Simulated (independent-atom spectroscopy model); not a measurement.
Line intensities are computed for a thin foil, without absorption or detector efficiency. Only a fixed set of main lines is modelled (Kα, Kβ; from Sc Lℓ, Lη, Lα, Lβ1-4,6,15, Lγ1-3; from Gd Mα and Mβ, which are rough), and Siegbahn partners within 80 eV are merged at their weighted mean. Lines under 0.5 % are left out. Conditions: 120 keV beam, spectrum up to 10 keV.

Q: Which composition gives this spectrum?

```tsv
energy (keV)	relative intensity
0.525	100.0
1.709	88.3
1.766	27.6
3.954	2.2
4.331	0.69
4.465	55.8
4.827	24.8
4.897	9.7
5.157	8.8
5.531	4.0
5.804	2.2
7.173	2.0
8.140	44.3
9.213	3.4
9.343	18.4
9.488	4.4
9.651	7.8
```

In this model the signal per atom, relative to the largest, is 0.302 for the peak at 0.525, 1.00 for the peak at 1.709, 0.506 for the peak at 4.465.

A. BaTaO₃
B. BaTa₆O₁₆
C. Ba₅Ta₄O₁₅
D. Ba₄Ta₂O₉

A: C. Assignments: 0.525 O Kα1,2, 1.709 Ta Mα1,2, 1.766 Ta Mβ, 3.954 Ba Lℓ, 4.331 Ba Lη, 4.465 Ba Lα1,2, 4.827 Ba Lβ1, 4.897 Ba Lβ3,4, 5.157 Ba Lβ2,15, 5.531 Ba Lγ1, 5.804 Ba Lγ2,3, 7.173 Ta Lℓ, 8.140 Ta Lα1,2, 9.213 Ta Lβ4, 9.343 Ta Lβ1, 9.488 Ta Lβ3, 9.651 Ta Lβ2,15. Intensity over signal per atom gives O 100.0/0.302 ≈ 330, Ta 88.3/1.00 ≈ 88, Ba 55.8/0.506 ≈ 110, in the ratio 15 : 4 : 5.
